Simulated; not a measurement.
# NbRu (P4/mmm): further runs

Runs on NbRu. Level: PBEsol. Tasks: band structure.

All numbers are computed with an electronic-structure code; they aren't measurements. Logs are shortened: lines on timing, memory, paths and dates and some standing lists are left out, and cuts for length are marked.

## Step 1: Starting point

Symmetry: P4/mmm, No. 123, tetragonal system. Conventional cell: a = 3.000 Å, b = 3.000 Å, c = 3.380 Å, α = 90.00°, β = 90.00°, γ = 90.00°. Around Ru (site symmetry 4/mmm) lie 8 Nb at 2.71 Å and 4 Ru at 3.00 Å. Around Nb (site symmetry 4/mmm) lie 8 Ru at 2.71 Å and 4 Nb at 3.00 Å.

## Step 2: Band structure, PBEsol

input.yaml reads:

```yaml
crystal:
  lattice:
    - [3.0, 0.0, 0.0]
    - [0.0, 3.0, 0.0]
    - [0.0, 0.0, 3.38]
  atoms:
    - { symbol: Ru, position: [0.5, 0.5, 0.5] }
    - { symbol: Nb, position: [0.0, 0.0, 0.0] }
kpoints:
  mp_grid: { grid: [7, 7, 6] }
  band_path:
    path:
      - [0.0, 0.0, 0.0]
      - [0.0, 0.5, 0.0]
      - [0.5, 0.5, 0.0]
      - [0.0, 0.0, 0.0]
      - [0.0, 0.0, 0.5]
      - [0.0, 0.5, 0.5]
      - [0.5, 0.5, 0.5]
      - [0.0, 0.0, 0.5]
    npoints: 6
scf:
  occupations: { method: fermi_dirac, width: 0.05 }
hamiltonian:
  xc: pbesol
  pseudopotentials: { kind: all_electron, lapw: { basis_error: 0.001 } }
output:
  forces: true
  stress: true
  eigenvalues: true
```

Potentials or basis: all-electron LAPW, scalar-relativistic.

Launch:

```
dft run input.yaml --threads 1 --pin off --max-ram 3072MiB --backend cpu --events-out ev --progress --plain --runs-dir out
```

Log:

```text
Warning: RAYON_NUM_THREADS=1 ignored (pool sized by the plan → 1); use --threads N
LAPW: plane waves up to 8.199 Å⁻¹, error target 1.0e-3 eV per atom; small_component_spin mean_spin; Nb in spheres of 1.330 Å, 29 of its electrons in bands, Dirac shells []; Ru in spheres of 1.383 Å, 26 of its electrons in bands, Dirac shells [] (how accurate: hamiltonian.pseudopotentials.lapw.basis_error, Limitations)
Engine: dft, x86_64-unknown-linux-gnu
Pseudopotentials: kind: all_electron
Pseudopotential: Ru, LAPW, valence charge 26, lapw/all_electron/scalar/gaussian/Ru, Koelling and Harmon's equation, gaussian nucleus
Pseudopotential: Nb, LAPW, valence charge 29, lapw/all_electron/scalar/gaussian/Nb, Koelling and Harmon's equation, gaussian nucleus
Functional definition: PBEsol
  exchange = pbesol_x
  correlation = pbesol_c
Crystal: 2 atoms, lattice volume = 30.420 Å³
Basis set: ecut = 256.11383410212613 eV, 277 PW (Γ), exchange–correlation at level 2
Bands: 33, of which v1, the nominal top of the filled ones, is band 28 counted from 1 (27 counted from 0)
Symmetry: 16 space group operations
Space group: P4/mmm (ITA 123), of the structure as read, at distance tolerance 3.1e-5 Å
k-points: 40 of 294
Non-local potential: Ru, projectors of the file, none
Non-local potential: Nb, projectors of the file, none
Initial density: superposition of atomic densities (chi_scale 0.1, normalization cell, long waves kept (reshape's long-wave potential 0.00 eV rms))
Initial wavefunctions: plane waves of lowest kinetic energy (no species holds an atomic orbital)
Functional: x = pbesol(κ = 0.804, μ = 0.12345679012345678), c = pbesol(β = 0.046)
iter 1 solved again at ethr=1.50e-3 eV; its pass at ethr=1.00e-1 eV (dr2=8.27e-1 eV) is discarded
SCF iter   1: F=—  HF=-227123.450883 eV  |F-HF|=—  |Δ(HF+E_count)|=         —  Δρ=5.39e-2  dr2=8.28e-1  ethr=1.50e-3  ⟨swp⟩=2.0  Hψ=8228  notcnv=0
preconditioner: auto → Resta (q_TF=auto, 3.011 Å⁻¹)  ε∞=14.4  [insulator: Δε(μ)=0.129 eV  Ē_g=6.628 eV  σ=0.050 eV  W_gap=0.52  n_scr=18 (ndim 8)  ℏωp=24.3 eV  f_vac=0.000  D(μ)=1.23/eV (n_scr^D=6)  ε∞_Penn≈14.4]
SCF iter   2: F=—  HF=-227122.473754 eV  |F-HF|=—  |Δ(HF+E_count)|=   9.77e-1  Δρ=3.93e-2  dr2=8.50e-1  ethr=1.50e-3  ⟨swp⟩=2.0  Hψ=4064  notcnv=0
preconditioner: auto → Kerker (q_TF=auto, 3.011 Å⁻¹)  [metal: Δε(μ)=0.085 eV  Ē_g=6.372 eV  σ=0.050 eV  W_gap=0.36  n_scr=18 (ndim 8)  ℏωp=24.3 eV  f_vac=0.000  D(μ)=1.35/eV (n_scr^D=14)]
SCF iter   3: F=—  HF=-227122.502636 eV  |F-HF|=—  |Δ(HF+E_count)|=   2.89e-2  Δρ=3.18e-2  dr2=4.16e-1  ethr=1.50e-3  ⟨swp⟩=2.0  Hψ=3648  notcnv=0
SCF iter   4: F=—  HF=-227122.293081 eV  |F-HF|=—  |Δ(HF+E_count)|=   2.10e-1  Δρ=1.54e-2  dr2=1.20e-1  ethr=7.56e-4  ⟨swp⟩=2.0  Hψ=3882  notcnv=0
iter 5 solved again at ethr=6.95e-6 eV; its pass at ethr=2.18e-4 eV (dr2=3.82e-3 eV) is discarded
SCF iter   5: F=—  HF=-227122.279837 eV  |F-HF|=—  |Δ(HF+E_count)|=         —  Δρ=3.70e-3  dr2=3.82e-3  ethr=6.95e-6  ⟨swp⟩=2.0  Hψ=6462  notcnv=0
the basis was enlarged: its passes take 329.7 KiB over the memory plan, 1 of 1 planned eigensolver slots
SCF iter   6: F=—  HF=-227122.280238 eV  |F-HF|=—  |Δ(HF+E_count)|=   4.01e-4  Δρ=1.25e-3  dr2=6.95e-4  ethr=6.94e-6  ⟨swp⟩=2.0  Hψ=3966  notcnv=0
SCF iter   7: F=—  HF=-227122.280204 eV  |F-HF|=—  |Δ(HF+E_count)|=   3.42e-5  Δρ=6.97e-4  dr2=2.87e-4  ethr=1.26e-6  ⟨swp⟩=2.0  Hψ=3966  notcnv=0
SCF iter   8: F=—  HF=-227122.280157 eV  |F-HF|=—  |Δ(HF+E_count)|=   4.67e-5  Δρ=2.16e-4  dr2=2.59e-5  ethr=5.22e-7  ⟨swp⟩=2.0  Hψ=3966  notcnv=0
SCF iter   9: F=—  HF=-227122.280152 eV  |F-HF|=—  |Δ(HF+E_count)|=   5.28e-6  Δρ=2.95e-5  dr2=3.33e-7  ethr=4.72e-8  ⟨swp⟩=2.0  Hψ=3966  notcnv=0
SCF iter  10: F=-227122.280152 eV  HF=-227122.280152 eV  |F-HF|=6.64e-8  |Δ(HF+E_count)|=   4.03e-8  Δρ=1.14e-5  dr2=6.90e-8  ethr=6.05e-10  ⟨swp⟩=2.0  Hψ=3966  notcnv=0
SCF 1 converged in 10 iterations: F = -227122.280152 eV  dr2 = 6.90e-8
NSCF: frozen V_eff on 43 k-points
SCF converged after 10 iterations
Free energy (F): -227122.280152 eV
Harris-Foulkes:  -227122.280152 eV  (|F-HF|=6.64e-8)
Internal energy: -227122.265754 eV  (E = F + TS)
E sigma→0 (E₀):  -227122.272953 eV
Entropy (-TS):   -0.014398 eV (-7.199 meV/atom)
Fermi energy:    23.835110 eV
--- Per-component energies (eV) ---
  E_band       = -6117.158799
  E_kinetic    = 235612.956743
  E_xc         = -6761.800401
  E_electrostatic = -455973.422097  (all electrons and nuclei)
  E_smearing   = -0.014398  (= −TS)
  E_closure    = 0.000000  (closes the sum)
  E_atoms      = -227100.850426  (free atoms, spherical and without spin; not in F)
  Σ components = -227122.280152   (vs F -227122.280152, Δ=0.00e0)
  Basis errors (estimates in eV, not in F): energy 2.4e-4 per atom: plane waves 2.0e-4 (1.0e-4 summed), levels above the bands 9.1e-80, relativity 2.1e-8, radial functions 4.3e-5, core shells 1.0e-6; eigenvalues (radial functions only) 1.7e-6; not estimated: angular momenta, meshes, grids; target (lapw.basis_error) 1.0e-3; muffin-tin radii Nb 1.330 Å, Ru 1.383 Å
--- Forces (eV/Å), atoms counted from 1 ---
  atom   1  Ru     0.00000000     0.00000000     0.00000000
  atom   2  Nb     0.00000000     0.00000000     0.00000000
  max |Σ_I F_I| component: 3.85e-30 eV/Å
--- Stress (GPa, compression-positive) ---
        6.609881       0.000000       0.000000
        0.000000       6.609881       0.000000
        0.000000       0.000000       0.593191
  P = ⅓ Tr σ = 4.6043 GPa (46.043 kbar)
--- Band table (eV; the first three rows and the last of 40) ---
  k-point 0: bands = ["-319.4008", "-319.3983", "-319.3983", "-245.8256", "-245.7914", "-245.7835", "-245.7835", "-245.7448", "-169.2700", "-169.2649", "-169.2576", "-169.2568", "-169.2568", "-48.9328", "-31.3660", "-19.0125", "-18.8789", "-18.8789", "-7.3608", "-7.1606", "-7.1606", "16.3058", "17.8790", "18.1562", "21.4586", "21.4586", "22.4989", "24.0800", "25.5498", "27.6726", "27.8775", "27.8775", "30.7508"]
  k-point 1: bands = ["-319.4008", "-319.3983", "-319.3983", "-245.8256", "-245.7914", "-245.7835", "-245.7835", "-245.7448", "-169.2700", "-169.2649", "-169.2576", "-169.2568", "-169.2568", "-48.9319", "-31.3649", "-19.0183", "-18.8765", "-18.8765", "-7.4275", "-7.1639", "-7.1639", "16.8283", "18.2626", "18.4144", "21.5697", "21.5697", "22.6444", "23.4843", "25.4442", "26.8245", "26.8245", "27.3796", "29.4866"]
  k-point 2: bands = ["-319.4008", "-319.3983", "-319.3983", "-245.8256", "-245.7914", "-245.7835", "-245.7835", "-245.7448", "-169.2700", "-169.2649", "-169.2576", "-169.2568", "-169.2568", "-48.9301", "-31.3626", "-19.0300", "-18.8715", "-18.8715", "-7.5587", "-7.1706", "-7.1706", "18.1599", "19.1145", "19.1434", "21.9007", "21.9007", "22.1593", "22.9898", "24.8131", "25.2200", "25.2200", "26.7539", "27.5216"]
  k-point 39: bands = ["-319.4008", "-319.3983", "-319.3983", "-245.8256", "-245.7914", "-245.7835", "-245.7835", "-245.7448", "-169.2700", "-169.2649", "-169.2576", "-169.2568", "-169.2568", "-48.9010", "-31.2360", "-19.0372", "-19.0352", "-19.0203", "-7.7056", "-7.7000", "-7.4831", "20.1070", "20.1819", "20.6548", "21.0549", "21.1399", "21.2548", "23.4911", "24.5064", "26.8997", "27.8335", "32.1257", "33.0614"]
```

Run time: 6.7 s. Hardware: 1 thread of AMD EPYC 9R45 (Zen 5), shared host; peak memory 0.38 GiB.

Results:

```yaml
Free_energy: -227122.2802 eV
Pressure: 4.6 GPa
Band_gap_along_the_path: none (metal or under the smearing width)
```

Stress tensor (GPa, compression positive):
```
6.61 0.00 0.00
0.00 6.61 0.00
0.00 0.00 0.59
```

Levels at the corners of the path, in eV from the Fermi level:
| point | band 25 | band 26 | band 27 | band 28 | band 29 | band 30 | band 31 | band 32 |
| --- | --- | --- | --- | --- | --- | --- | --- | --- |
| Γ | -2.38 | -2.38 | -1.34 | 0.24 | 1.71 | 3.84 | 4.04 | 4.04 |
| X | -2.52 | -2.16 | -1.83 | -1.12 | -0.95 | 0.23 | 1.96 | 2.16 |
| M | -4.69 | 0.55 | 1.30 | 2.13 | 2.13 | 2.88 | 4.40 | 4.40 |
| Γ | -2.38 | -2.38 | -1.34 | 0.24 | 1.71 | 3.84 | 4.04 | 4.04 |
| Z | -2.68 | -1.65 | -1.65 | -0.63 | 0.17 | 0.60 | 0.60 | 2.57 |
| R | -3.41 | -0.91 | 0.77 | 0.77 | 1.14 | 1.30 | 3.69 | 3.98 |
| A | -3.17 | -2.57 | -2.57 | -0.29 | 0.59 | 3.20 | 4.47 | 7.97 |
| Z | -2.68 | -1.65 | -1.65 | -0.63 | 0.17 | 0.60 | 0.60 | 2.57 |

Caveat: the k mesh is thin for a metal, which can move the energy by tens of meV per atom.

## Step 3: Band structure, PBEsol, spin-orbit coupling, no magnetisation

input.yaml: that of step 2 with these lines changed.

```diff
@@ -26,2 +26,5 @@
   pseudopotentials: { kind: all_electron, lapw: { basis_error: 0.001 } }
+magnetization:
+  noncollinear: true
+  spin_orbit: true
 output:
```

Potentials or basis: all-electron LAPW, relativistic spinors.

Launch:

```
dft run input.yaml --threads 1 --pin off --max-ram 3072MiB --backend cpu --events-out ev --progress --plain --runs-dir out
```

Log:

```text
Warning: RAYON_NUM_THREADS=1 ignored (pool sized by the plan → 1); use --threads N
LAPW: plane waves up to 8.214 Å⁻¹, error target 1.0e-3 eV per atom; Dirac's equation on spinors; Nb in spheres of 1.332 Å, 29 of its electrons in bands; Ru in spheres of 1.380 Å, 26 of its electrons in bands (how accurate: hamiltonian.pseudopotentials.lapw.basis_error, Limitations)
[... 70 lines left out ...]
  k-point 1: bands = ["-329.9735", "-329.9735", "-314.4683", "-314.4683", "-314.4668", "-314.4668", "-248.3305", "-248.3305", "-248.3018", "-248.3018", "-244.0111", "-244.0111", "-243.9891", "-243.9891", "-243.9648", "-243.9648", "-170.9443", "-170.9443", "-170.9426", "-170.9426", "-168.0588", "-168.0588", "-168.0561", "-168.0561", "-168.0512", "-168.0512", "-48.9169", "-48.9169", "-31.3474", "-31.3474", "-21.2680", "-21.2680", "-17.9071", "-17.9071", "-17.8075", "-17.8075", "-8.7171", "-8.7171", "-6.6530", "-6.6530", "-6.4739", "-6.4739", "16.8296", "16.8296", "18.2609", "18.2609", "18.4119", "18.4119", "21.5044", "21.5044", "21.6218", "21.6218", "22.6413", "22.6413", "23.5023", "23.5023", "25.4526", "25.4526", "26.7431", "26.7431", "26.8947", "26.8947", "27.3990", "27.3990", "29.4753", "29.4753"]
  k-point 2: bands = ["-329.9735", "-329.9735", "-314.4683", "-314.4683", "-314.4668", "-314.4668", "-248.3305", "-248.3305", "-248.3018", "-248.3018", "-244.0111", "-244.0111", "-243.9891", "-243.9891", "-243.9648", "-243.9648", "-170.9443", "-170.9443", "-170.9426", "-170.9426", "-168.0588", "-168.0588", "-168.0561", "-168.0561", "-168.0512", "-168.0512", "-48.9151", "-48.9151", "-31.3452", "-31.3452", "-21.2686", "-21.2686", "-17.9137", "-17.9137", "-17.8018", "-17.8018", "-8.7646", "-8.7646", "-6.7430", "-6.7430", "-6.4820", "-6.4820", "18.1602", "18.1602", "19.1122", "19.1122", "19.1394", "19.1394", "21.8207", "21.8207", "21.9454", "21.9454", "22.1753", "22.1753", "23.0072", "23.0072", "24.8145", "24.8145", "25.1468", "25.1468", "25.2971", "25.2971", "26.7634", "26.7634", "27.5295", "27.5295"]
  k-point 39: bands = ["-329.9735", "-329.9735", "-314.4683", "-314.4683", "-314.4668", "-314.4668", "-248.3305", "-248.3305", "-248.3018", "-248.3018", "-244.0111", "-244.0111", "-243.9891", "-243.9891", "-243.9648", "-243.9648", "-170.9443", "-170.9443", "-170.9426", "-170.9426", "-168.0588", "-168.0588", "-168.0561", "-168.0561", "-168.0512", "-168.0512", "-48.8859", "-48.8859", "-31.2183", "-31.2183", "-21.3562", "-21.3562", "-17.9816", "-17.9816", "-17.9674", "-17.9674", "-9.0433", "-9.0433", "-7.0475", "-7.0475", "-6.8889", "-6.8889", "20.0972", "20.0972", "20.1769", "20.1769", "20.6460", "20.6460", "21.0312", "21.0312", "21.1444", "21.1444", "21.2705", "21.2705", "23.4982", "23.4982", "24.5109", "24.5109", "26.9068", "26.9068", "27.8404", "27.8404", "32.1269", "32.1269", "33.0597", "33.0597"]
```

It took 57 s on 1 thread of AMD EPYC 9R45 (Zen 5), shared host; peak memory 0.67 GiB.

Results:

- Free energy: -227157.4116 eV
- Pressure: 4.7 GPa
- Band gap along the path: none (metal or under the smearing width)

Levels at the corners of the path, in eV from the Fermi level:
```csv
point,band 53,band 54,band 55,band 56,band 57,band 58,band 59,band 60
Γ,-1.34,-1.34,0.26,0.26,1.72,1.72,3.81,3.81
X,-1.83,-1.83,-1.11,-1.11,-0.95,-0.95,0.23,0.23
M,1.30,1.30,2.10,2.10,2.12,2.12,2.89,2.89
Γ,-1.34,-1.34,0.26,0.26,1.72,1.72,3.81,3.81
Z,-1.57,-1.57,-0.62,-0.62,0.19,0.19,0.53,0.53
R,0.70,0.70,0.84,0.84,1.13,1.13,1.29,1.29
A,-2.51,-2.51,-0.28,-0.28,0.59,0.59,3.21,3.21
Z,-1.57,-1.57,-0.62,-0.62,0.19,0.19,0.53,0.53
```

Caveat: the k mesh is thin for a metal, which can move the energy by tens of meV per atom.
